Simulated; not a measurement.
# One input on several machines: PBE, a 3×2×1 supercell of ThAs2 (P4/nmm)

The runs below are of the program on an Arm Neoverse N1 node (56 of its 64 cores, memory capped at 64 GiB); a node with eight NVIDIA H100 80GB cards and 96 AMD EPYC 7R13 cores, one at a time and with no other job on the machine; times are wall-clock times from launch to exit. Times and memory are rounded to two significant figures, and ratios are formed from the unrounded values. A row is a single run, so small differences between rows aren't established. System services beside the runs took up to 2 cores (rounded up). Runs with a thread on every core shared the cores with them. Precision is the program's default, which can work at lower precision in parts of a run. Card memory is the largest of readings taken every 0.4 s, so short peaks can be missed, and it isn't given for runs under about 3 s. It shows what a run took, which needn't be the least that it can run in: the program holds more work at once where threads and free memory allow.

Commands are shown without the flags for output files and display.

* atoms: 36
* valence electrons: 504
* cell volume: 859 Å³
* cutoff: 700 eV
* k mesh: 2×3×3
* k points solved: 10
* symmetry operations used (translations within a supercell counted): 1
* plane waves at Γ: 36195
* dense FFT grid: 108×72×75
* bands at the start: 288
* spin: none
* first density: atoms corrected by the program's trained network

Input used:

```yaml
crystal:
  lattice:
    - [12.258000, 0.000000, 0.000000]
    - [0.000000, 8.172000, 0.000000]
    - [0.000000, 0.000000, 8.575000]
  atoms:
    - { symbol: Th, position: [0.166667, 0.000000, 0.280000] }
    - { symbol: Th, position: [0.000000, 0.250000, 0.720000] }
    - { symbol: As, position: [0.000000, 0.000000, 0.000000] }
    # ... 32 more atoms, left out here ...
    - { symbol: As, position: [0.666667, 0.750000, 0.360000] }
  symmetry: { detect: false }
kpoints:
  mp_grid: { grid: [2, 3, 3] }
basis: { ecutwfc: 700 }
hamiltonian:
  xc: pbe
scf:
  occupations: { method: fermi_dirac, width: 0.1 }
output: { forces: true, stress: true }
```

```csv
machine share,command,wall time,SCF clock,outside it,CPU time,SCF iterations,threads,the cards share,host memory (GiB),fullest card (GiB)
1 × H100,dft run input.yaml --backend cuda --devices 1,4.0 s,2.1 s,1.9 s,24 s,8,48,,2.0,35
2 × H100,dft run input.yaml --backend cuda --devices 2,4.3 s,1.5 s,2.8 s,22 s,8,2×48,k points,3.0,18
```

The SCF clock is the program's own. It runs from the start of the first SCF loop to the final result and holds forces, stress, later SCFs and response steps. Outside it lie start-up, exit and the set-up ahead of the first loop, which depends on the cell and the method.

Threads written as a×b are a pools of b host workers, as the log lists them; the log's own count of threads can differ.

Among these rows the slowest by wall time (2 × H100) takes 1.1 times as long as the fastest (1 × H100). Up to 66 % of a wall time lies outside the SCF clock (2 × H100), so the wall times show the speed at the clocked work only in part. On the SCF clock alone the slowest (1 × H100) takes 1.4 times as long as the fastest (2 × H100). The fastest takes under 2 s, so this ratio is rough.

Q: How long does the same input take on 56 threads, Neoverse N1 (taskset -c 8-63 dft run input.yaml --backend cpu --max-ram 64GiB)?

A: 34 s, in 8 SCF iterations, 7.9 times the time on 2 × H100; peak host memory 16 GiB. Of the wall time 33 s is on the SCF clock and 0.69 s outside. On the SCF clock alone it is 33 s against 1.5 s.
